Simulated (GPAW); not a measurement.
# GaSb (F-43m) in GPAW: a series of runs, part 2 of 2

GPAW 26.7.0. Earlier steps stand in the parts before.

### 5 Equation of state, revPBE+D3

File run.py:

```python
from ase.calculators.mixing import SumCalculator
from ase.eos import EquationOfState
from ase.io import Trajectory
from ase.spacegroup import crystal
from ase.units import GPa
from dftd3.ase import DFTD3
from gpaw import GPAW, PW

# Sb 4c
# Ga 4a
atoms = crystal(['Sb', 'Ga'],
                basis=[[0.25, 0.25, 0.25],
                       [0.0, 0.0, 0.0]],
                spacegroup=216, setting=1,  # F-43m
                cellpar=[6.118, 6.118, 6.118, 90.0, 90.0, 90.0],
                primitive_cell=True)

traj = Trajectory('eos.traj', 'w')
volumes, energies = [], []
for x in [0.94, 0.96, 0.98, 1.0, 1.02, 1.04, 1.06]:
    a = atoms.copy()
    a.set_cell(atoms.cell * x**(1 / 3), scale_atoms=True)
    calc = GPAW(mode=PW(600),
                xc='revPBE',
                kpts={'size': (6, 6, 6), 'gamma': True},
                occupations={'name': 'fermi-dirac', 'width': 0.05},
                nbands=18,
                convergence={'density': 1e-05, 'energy': 1e-05},
                maxiter=150,
                txt=f'eos-{x:.2f}.txt')
    a.calc = SumCalculator([calc, DFTD3(method='revpbe', damping='d3zero')])
    energies.append(a.get_potential_energy())
    volumes.append(a.get_volume())
    p = -a.get_stress()[:3].mean() / GPa
    calc.write(f'eos-{x:.2f}.gpw')
    traj.write(a)
    print(f'{x:.2f} {volumes[-1]:10.4f} A^3 {energies[-1]:14.6f} eV {p:9.3f} GPa', flush=True)

v0, e0, B = EquationOfState(volumes, energies, eos='birchmurnaghan').fit()
print(f'V0 = {v0:.4f} A^3, E0 = {e0:.6f} eV, B0 = {B / GPa:.2f} GPa')
```

Potentials or basis: the program's PAW data sets (release 1.2.1) made for this functional, pw.

Launch:

```console
OMP_NUM_THREADS=1 python run.py
```

Output:

```text
__  _  _
 | _ |_)|_||  |
 |__||  | ||/\| - 26.7.0

Input parameters:
  mode=PW(ecut=600.0),
  convergence={'density': 1e-05, 'energy': 1e-05},
  kpts=MonkhorstPack(size=(6, 6, 6), gamma=True),
  maxiter=150,
  nbands=18,
  occupations=Occupations(name='fermi-dirac', width=0.05),
  xc=XC(name='revPBE')

Diagonalizing LCAO Hamiltonian
Converting LCAO to pw mode

            Sb

       Ga

Atoms  # Å, Bohr magnetons
|   | symbol |        x |        y |        z |    initial magnetic moments |
|---|--------|----------|----------|----------|-----------------------------|
| 0 |     Sb | 1.508829 | 1.508829 | 1.508829 | ( 0.0000,  0.0000,  0.0000) |
| 1 |     Ga | 0.000000 | 0.000000 | 0.000000 | ( 0.0000,  0.0000,  0.0000) |

Unit cell  # Å
| periodic |        x |        y |        z |  lengths |    angles |
[... 170 lines left out ...]
|iter:   3| |   -6.960205 | -2.40 | -1.30 |
|iter:   4| |   -6.964923 | -3.08 | -1.83 |
|iter:   5| |   -6.965452 | -4.10 | -2.57 |
|iter:   6| |   -6.965626 | -4.75 | -2.93 |
|iter:   7| |   -6.965627c| -6.57 | -4.03 |
|iter:   8| |   -6.965627c| -7.28 | -4.51 |
|iter:   9| |   -6.965627c| -8.20c| -5.43c|

Converged in 9 steps
Energy contributions relative to reference atoms: (reference = -229177.001197)

Energy contributions:
  Kinetic:          17.036843
  Coulomb:         -14.614736
  Zero:              0.174790
  External:          0.000000
  Xc:               -9.562471
  Entropy:          -0.000108
  Spinorbit:         0.000000
  ----------------------------
  Free energy:      -6.965681
  Extrapolated:     -6.965627

dipole moment: (-20.078212, -20.078212, -20.078212)  # |e|*Ang

Fermi level: 5.644
Eigenvalues  # (at kpt = [0.000, 0.000, 0.000])
| band index |      eig [eV] | occ [0-2] |
|------------|---------------|-----------|
|          0 |       -23.440 |     2.000 |
|          1 |       -23.440 |     2.000 |
|          2 |       -23.440 |     2.000 |
|          3 |       -23.421 |     2.000 |
|          4 |       -23.421 |     2.000 |
|          5 |        -6.316 |     2.000 |
[... 10 lines left out ...]
|         16 |        15.029 |     0.000 |
|         17 |        15.029 |     0.000 |

Gap: 0.462 eV
Transition (v -> c):
  (s=0, k=0, n=8, [0.00, 0.00, 0.00]) -> (s=0, k=0, n=9, [0.00, 0.00, 0.00])
No difference between direct/indirect transitions

Stress tensor  # eV/Ang^3
|         x |         y |         z |
|-----------|-----------|-----------|
| -0.038247 | -0.000000 |  0.000000 |
| -0.000000 | -0.038247 |  0.000000 |
|  0.000000 |  0.000000 | -0.038247 |

# Writing to eos-0.96.gpw (mode='')
```

eos-0.94.txt:

```text
SCF iterations
|iter     | |      energy | eigst |  dens |
|---------|-|-------------|-------|-------|
|iter:   1| |   -6.907214 | +0.22 |       |
|iter:   2| |   -6.912128 | -2.02 | -1.28 |
|iter:   3| |   -6.910718 | -2.39 | -1.30 |
|iter:   4| |   -6.915560 | -3.07 | -1.83 |
|iter:   5| |   -6.916111 | -4.09 | -2.57 |
[... 42 lines left out ...]
|         16 |        15.270 |     0.000 |
|         17 |        15.270 |     0.000 |

Gap: 0.620 eV
Transition (v -> c):
  (s=0, k=0, n=8, [0.00, 0.00, 0.00]) -> (s=0, k=0, n=9, [0.00, 0.00, 0.00])
No difference between direct/indirect transitions

Stress tensor  # eV/Ang^3
|         x |         y |         z |
|-----------|-----------|-----------|
| -0.047960 | -0.000000 |  0.000000 |
| -0.000000 | -0.047960 |  0.000000 |
|  0.000000 |  0.000000 | -0.047960 |

# Writing to eos-0.94.gpw (mode='')
```

It took 69 s on 1 thread of Arm Neoverse V1, shared host; peak memory 0.26 GiB.

What came out:

| Property | Result |
| --- | --- |
| Equilibrium volume | 29.38 Å³/atom |
| Bulk modulus | 49 GPa |
| Pressure derivative of the bulk modulus | 5.1 (rough: it moves with the points fitted) |

Energy against volume, from the lowest point:
| volume (Å³/atom) | energy (meV/atom) |
| --- | --- |
| 26.907 | 37.96 |
| 27.480 | 21.39 |
| 28.052 | 9.93 |
| 28.625 | 3.00 |
| 29.197 | 0.00 |
| 29.770 | 0.50 |
| 30.342 | 4.28 |

Spin-orbit coupling is left out, which matters for the levels of Sb. Zero-point motion and thermal expansion aren't in these numbers.

### 6 Equation of state, TPSS+D3(BJ)

File run.py:

```python
from ase.calculators.mixing import SumCalculator
from ase.eos import EquationOfState
from ase.io import Trajectory, read
from ase.units import GPa
from dftd3.ase import DFTD3
from gpaw import GPAW, PW

atoms = read('POSCAR')

traj = Trajectory('eos.traj', 'w')
volumes, energies = [], []
for x in [0.94, 0.96, 0.98, 1.0, 1.02, 1.04, 1.06]:
    a = atoms.copy()
    a.set_cell(atoms.cell * x**(1 / 3), scale_atoms=True)
    calc = GPAW(mode=PW(600),
                xc='MGGA_X_TPSS+MGGA_C_TPSS',
                kpts={'size': (6, 6, 6), 'gamma': True},
                occupations={'name': 'fermi-dirac', 'width': 0.05},
                nbands=18,
                convergence={'density': 1e-05, 'energy': 1e-05},
                eigensolver='davidson',
                maxiter=150,
                txt=f'eos-{x:.2f}.txt')
    a.calc = SumCalculator([calc, DFTD3(method='tpss', damping='d3bj')])
    energies.append(a.get_potential_energy())
    volumes.append(a.get_volume())
    p = -a.get_stress()[:3].mean() / GPa
    calc.write(f'eos-{x:.2f}.gpw')
    traj.write(a)
    print(f'{x:.2f} {volumes[-1]:10.4f} A^3 {energies[-1]:14.6f} eV {p:9.3f} GPa', flush=True)

v0, e0, B = EquationOfState(volumes, energies, eos='birchmurnaghan').fit()
print(f'V0 = {v0:.4f} A^3, E0 = {e0:.6f} eV, B0 = {B / GPa:.2f} GPa')
```

File POSCAR:

```
GaSb
1.0
    0.0000000000      3.0590000000      3.0590000000
    3.0590000000      0.0000000000      3.0590000000
    3.0590000000      3.0590000000      0.0000000000
Sb Ga
1 1
Direct
    0.7500000000      0.7500000000      0.7500000000
    0.0000000000      0.0000000000      0.0000000000
```

Potentials or basis: GPAW PAW data sets (gpaw-data 1.2.1), pw.

Launch:

```console
OMP_NUM_THREADS=1 python run.py
```

Output:

```text
__  _  _
 | _ |_)|_||  |
 |__||  | ||/\| - 26.7.0

Input parameters:
  mode=PW(ecut=600.0),
  convergence={'density': 1e-05, 'energy': 1e-05},
  eigensolver=Davidson(niter=2),
  kpts=MonkhorstPack(size=(6, 6, 6), gamma=True),
  maxiter=150,
  nbands=18,
  occupations=Occupations(name='fermi-dirac', width=0.05),
  xc=XC(name='MGGA_X_TPSS+MGGA_C_TPSS')

Diagonalizing LCAO Hamiltonian
Converting LCAO to pw mode

                     Sb

       Ga

Atoms  # Å, Bohr magnetons
|   | symbol |        x |        y |        z |    initial magnetic moments |
|---|--------|----------|----------|----------|-----------------------------|
| 0 |     Sb | 4.494831 | 4.494831 | 4.494831 | ( 0.0000,  0.0000,  0.0000) |
| 1 |     Ga | 0.000000 | 0.000000 | 0.000000 | ( 0.0000,  0.0000,  0.0000) |

Unit cell  # Å
| periodic |        x |        y |        z |  lengths |    angles |
|----------|----------|----------|----------|----------|-----------|
|      yes | 0.000000 | 2.996554 | 2.996554 | 4.237767 | 60.000000 |
|      yes | 2.996554 | 0.000000 | 2.996554 | 4.237767 | 60.000000 |
|      yes | 2.996554 | 2.996554 | 0.000000 | 4.237767 | 60.000000 |

Number of symmetries: 24
Symmetry operations  # r_c * U_cc + t_c -> r_c
|    | kind |            matrix            |
|----|------|------------------------------|
|  0 |  E   |  1, 0, 0,  0, 1, 0,  0, 0, 1 |
|  1 |  σ   |  1, 0, 0,  0, 0, 1,  0, 1, 0 |
|  2 |  σ   |  1, 0,-1,  0, 1,-1,  0, 0,-1 |
|  3 |  C3  |  1, 0,-1,  0, 0,-1,  0, 1,-1 |
|  4 |  C3  |  1,-1, 0,  0,-1, 1,  0,-1, 0 |
|  5 |  σ   |  1,-1, 0,  0,-1, 0,  0,-1, 1 |
|  6 |  σ   |  0, 1, 0,  1, 0, 0,  0, 0, 1 |
|  7 |  C3  |  0, 1, 0,  0, 0, 1,  1, 0, 0 |
|  8 |  C2  |  0, 1,-1,  1, 0,-1,  0, 0,-1 |
|  9 |  S4  |  0, 1,-1,  0, 0,-1,  1, 0,-1 |
[... 150 lines left out ...]
|iter:   2| |  -19.882578 | +0.44 | -0.93 |
|iter:   3| |  -20.202340 | -0.78 | -1.25 |
|iter:   4| |  -20.193669 | -2.10 | -1.29 |
|iter:   5| |  -20.206578 | -2.72 | -1.51 |
|iter:   6| |  -20.221325 | -3.11 | -1.89 |
|iter:   7| |  -20.218590 | -4.35 | -1.87 |
|iter:   8| |  -20.214667 | -4.55 | -1.93 |
|iter:   9| |  -20.213979 | -5.32 | -2.12 |
|iter:  10| |  -20.212700 | -4.99 | -2.18 |
|iter:  11| |  -20.212355 | -5.41 | -2.30 |
|iter:  12| |  -20.211329 | -4.67 | -2.36 |
|iter:  13| |  -20.211278 | -4.82 | -2.79 |
|iter:  14| |  -20.211311c| -5.49 | -3.41 |
|iter:  15| |  -20.211314c| -6.39 | -4.10 |
|iter:  16| |  -20.211314c| -7.42c| -4.70 |
|iter:  17| |  -20.211314c| -8.23c| -5.23c|

Converged in 17 steps
Energy contributions relative to reference atoms: (reference = -229166.229777)

Energy contributions:
  Kinetic:          13.875121
  Coulomb:         -11.628412
  Zero:              0.338761
  External:          0.000000
  Xc:              -22.796763
  Entropy:          -0.000041
  Spinorbit:         0.000000
  ----------------------------
  Free energy:     -20.211335
  Extrapolated:    -20.211314

dipole moment: (-10.586831, -10.586831, -10.586831)  # |e|*Ang

Fermi level: 5.823
Eigenvalues  # (at kpt = [0.000, 0.000, 0.000])
| band index |      eig [eV] | occ [0-2] |
|------------|---------------|-----------|
|          0 |       -23.426 |     2.000 |
|          1 |       -23.426 |     2.000 |
|          2 |       -23.426 |     2.000 |
|          3 |       -23.408 |     2.000 |
|          4 |       -23.408 |     2.000 |
|          5 |        -6.516 |     2.000 |
[... 10 lines left out ...]
|         16 |        15.242 |     0.000 |
|         17 |        15.242 |     0.000 |

Gap: 0.645 eV
Transition (v -> c):
  (s=0, k=0, n=8, [0.00, 0.00, 0.00]) -> (s=0, k=15, n=9, [0.50, 0.50, 0.50])
Direct/indirect transitions are different
Direct gap: 0.687 eV
Transition at: (s=0, k=0, n=8, [0.00, 0.00, 0.00])

Stress tensor  # eV/Ang^3
|         x |         y |         z |
|-----------|-----------|-----------|
| -0.033781 |  0.000000 |  0.000000 |
|  0.000000 | -0.033781 |  0.000000 |
|  0.000000 |  0.000000 | -0.033781 |

# Writing to eos-0.94.gpw (mode='')
```

stdout:

```text
0.94    53.8141 A^3     -21.262586 eV     2.116 GPa
0.96    54.9591 A^3     -21.272672 eV     0.756 GPa
0.98    56.1041 A^3     -21.273699 eV    -0.447 GPa
1.00    57.2491 A^3     -21.266575 eV    -1.499 GPa
1.02    58.3941 A^3     -21.252437 eV    -2.394 GPa
1.04    59.5390 A^3     -21.232531 eV    -3.173 GPa
1.06    60.6840 A^3     -21.207304 eV    -3.906 GPa
V0 = 55.6473 A^3, E0 = -21.274307 eV, B0 = 57.62 GPa
```

It took 5.5 min on 1 thread of Arm Neoverse V1, shared host; peak memory 0.91 GiB.

What came out:

```
Equilibrium volume : 27.83 Å³/atom (rough: see the caveat)
Bulk modulus       : 57 GPa (rough)
```

Energy against volume, from the lowest point:
```
volume (Å³/atom)  energy (meV/atom)
          26.907               5.59
          27.480               0.54
          28.052               0.00
          28.625               3.49
          29.197              10.44
          29.770              20.37
          30.342              33.01
```

Caveat: the PAW data sets were made with another functional, which shifts forces and pressure a little. Spin-orbit coupling is left out, which matters for the levels of Sb.

### 7 Comparison with measurements

Step 2. A measured gap of GaSb is 0.811 eV (direct; 4.2 K; a printed reference work, data compilation); the calculated 0.00 eV misses it by -0.81 eV. The value is that of C09-vdW, without temperature or zero-point motion.

Step 3. Against the measured gap of GaSb, 0.811 eV (direct; 4.2 K; a printed reference work, data compilation), the calculated 0.00 eV is off by -0.81 eV. The value is that of SCAN, without temperature or zero-point motion.
